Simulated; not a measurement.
# WO3 — coordination and ¹⁷O quadrupole coupling

Cell: a Materials Project structure (computed, not necessarily an observed phase), taken as it stands.

Space group P6/mmm (No. 191); a = 7.4029, c = 3.8064 Å, γ = 120.00°.

| site | Wyckoff | site symmetry | x | y | z |
| --- | --- | --- | --- | --- | --- |
| W | 3f | mmm | 0.5000 | 0.5000 | 0.0000 |
| O4 | 6l | mm2 | 0.2142 | 0.4285 | 0.0000 |
| O8 | 3g | mmm | 0.0000 | 0.5000 | 0.5000 |

One atom of each set is listed.

Method: Kohn–Sham DFT, PBE, plane waves and PAW, scalar-relativistic, 420 eV cutoff, Γ-centred 3×3×6 k-points, Fermi–Dirac smearing 0.02 eV.

Q(¹⁷O) = -25.58 mb.

Problem. Rank these O sites by |C_Q|, smallest first.
A. O8: 2 W at 1.90 Å, angle 180°
B. O4: 2 W at 1.91 Å, angle 152°

Solution. B (1.66 MHz, η = 0.43), A (1.90 MHz, η = 0.17).

At O4 V_zz runs parallel to the line that joins its two neighbours (within 1°). At O8 V_zz points along the line of its two bonds (within 1°). Like point charges on the first shell alone (each adding as 1/d³) would give the same order.

Without spin–orbit coupling the gradients at and beside W can be off by some per cent, at some sites by more.

The run behind this (12 atoms in its input) took 12 s of wall time on one thread of Intel Xeon Platinum 8375C (Ice Lake). Command: `dft run input.yaml --threads 1 --pin off --max-ram 2560MiB --backend cpu --events-out ev --progress --plain --runs-dir out`. The host was shared, so the time is rough. The program was a development build.
